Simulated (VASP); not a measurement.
A run of VASP 6.6.1 is set up as follows.

Contents of INCAR:

```
SYSTEM = MgO2
PREC = Accurate
ENCUT = 520
EDIFF = 1E-6
ISMEAR = 0
SIGMA = 0.015
LREAL = .False.
LASPH = .True.
NELM = 100
ALGO = Fast
ISIF = 2
LWAVE = .False.
LCHARG = .True.
GGA = PE
LELF = .True.
LVHAR = .True.
```

KPOINTS

```
regular mesh
0
Gamma
  6 6 6
  0 0 0
```

POSCAR

```
MgO2
1.0
    4.8286124700      0.0000000000      0.0000000000
    0.0000000000      4.8286124700      0.0000000000
    0.0000000000      0.0000000000      4.8286124700
Mg O
4 8
Direct
    0.0000000000      0.0000000000      0.0000000000
    0.5000000000      0.0000000000      0.5000000000
    0.5000000000      0.5000000000      0.0000000000
    0.0000000000      0.5000000000      0.5000000000
    0.5894244400      0.9105755600      0.0894244400
    0.9105755600      0.0894244400      0.5894244400
    0.0894244400      0.5894244400      0.9105755600
    0.4105755600      0.4105755600      0.4105755600
    0.5894244400      0.5894244400      0.5894244400
    0.9105755600      0.4105755600      0.0894244400
    0.0894244400      0.9105755600      0.4105755600
    0.4105755600      0.0894244400      0.9105755600
```

Potentials or basis: VASP PAW PBE potentials, release 64 (Mg, O).

Command:

```sh
$ cat potpaw_PBE.64/Mg/POTCAR potpaw_PBE.64/O/POTCAR > POTCAR
$ mpirun -np 1 vasp_std > vasp.out
```

(1) Predict the pressure.

(2) Predict the band gap on the k mesh.

Results:

(1) 5.3 GPa.

(2) 3.95 eV, indirect (least direct gap 4.08 eV).

Time and hardware: the PBE single point behind this (12 atoms in its input) took 1.8 min on one MPI rank of Intel Xeon Platinum 8488C (Sapphire Rapids). The host was shared with other jobs.
